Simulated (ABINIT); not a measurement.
NbRu, 2 atoms in the cell. The structure is cubic, space group Pm-3m (No. 221). The conventional cell has a = 3.184 Å, b = 3.184 Å, c = 3.184 Å, α = 90.00°, β = 90.00°, γ = 90.00°. Ru (site symmetry m-3m) is surrounded by 8 Nb at 2.76 Å. Nb (site symmetry m-3m) has 8 Ru at 2.76 Å as nearest neighbours. 

```yaml
Program: ABINIT 10.8.3 (patched build)
Task: band structure
Functional: PBEsol
Potentials_or_basis: JTH PAW PBE v2.0
Cutoff: 517 eV
k_mesh: 8 × 8 × 8
Occupations: fermi-dirac, width 0.05 eV
Spin: no spin polarisation
Fine-grid_cutoff: 1034.03 eV
```

Potentials or basis: JTH PAW PBE v2.0.

Command:

```sh
$ abinit run.abi > log 2>&1
```

Hardware: 1 thread of Arm Neoverse V1, on a shared host.

**Question.** Estimate the wall time of this run.

**Answer.** Run time: 44 s on 1 thread of Arm Neoverse V1, on a shared host, peak memory 0.11 GiB. Counts: scf iterations 16, mpi ranks 1, k points 35, bands 19, plane waves 882.
